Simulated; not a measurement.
The calculation used DFT PBE, scalar-relativistic, plane waves, PAW. Cutoff 420 eV, Γ-centred meshes of about 0.25 Å⁻¹ or finer for metals and 0.3 Å⁻¹ for insulators (2π included), Gaussian smearing. No spin polarisation.

All energies are static (0 K, no zero-point motion).

Two forms of LiPS₃ were relaxed alike.

A.

```xyz
10
Lattice="3.4126 0.0000 0.0000 0.0000 6.8557 0.0000 0.0000 0.0000 9.8519" Properties=species:S:1:pos:R:3 pbc="T T T"
Li    0.0000    5.7608    4.0663
Li    0.0000    1.0949    8.9923
P     1.7063    0.9168    2.3073
P     1.7063    5.9389    7.2333
S     1.7063    4.7628    5.6383
S     1.7063    1.0575    7.0424
S     0.0000    1.4884    3.6496
S     1.7063    2.0930    0.7124
S     0.0000    5.3673    8.5756
S     1.7063    5.7982    2.1164
```

B.

```xyz
5
Lattice="3.1863 1.8396 4.4508 -3.1863 1.8396 4.4508 0.0000 -3.6792 4.4508" Properties=species:S:1:pos:R:3 pbc="T T T"
Li    0.0000    0.0000    7.5786
P     0.0000    0.0000   12.1415
S    -1.2217    2.1357    7.6835
S     2.4604   -0.0099    7.6835
S    -1.2387   -2.1258    7.6835
```

Question: Which would you expect to be lower, and how large is the difference?

Answer: A is lower, by 26 meV/atom. A has space group Pmc2_1 (No. 26), 23.0 Å³/atom and a gap of 0.45 eV on its mesh; B has space group R3 (No. 146), 31.3 Å³/atom and a gap of 2.15 eV. Counting S atoms around Li and P (those within 1.25 times the shortest such distance or 1.15 times the sum of covalent radii; a plus sign parts nearer from farther groups), A has Li 5, P 2+2 and B has Li 3, P 3. In A, around Li lie 5 S at 2.53–2.62 Å; P is surrounded by 2 S at 1.98 Å and 2 S at 2.24 Å; around S on its first site lie 1 P at 1.98 Å and 2 Li at 2.53 Å; 2 more sites not described. In B, Li is surrounded by 3 S at 2.46 Å; P has 3 S at 1.97 Å; S is surrounded by 1 P at 1.97 Å and 1 Li at 2.46 Å. Both come from trial cells of a structure search. A cell as deposited in COD, relaxed alike to C2/m, lies 66 meV/atom below the lower of the two.

No dispersion correction is applied, so the spacing and binding between layers, chains or molecules are poorly described (Pmc2_1, R3), and this can change margins and order among such cells. Kohn–Sham gaps at this level usually fall short of measured ones. A has imaginary phonons (to 27i cm⁻¹), so it is a saddle point at this level. With atoms moved at random, B came back.

Wall-clock times, where recorded: PBE cell relaxation (3 runs, 5 to 10 atoms), 1.7 to 6.5 min each on one thread; PBE phonon run, 17 min on 3 threads. They ran on Arm Neoverse V2. Launch command of the longest: `dft run input.yaml --threads 3 --pin off --max-ram 7680MiB --backend cpu --events-out ev --progress --plain --runs-dir out`. This isn't a like-for-like benchmark. The hosts were shared with other jobs. The program was a development build.
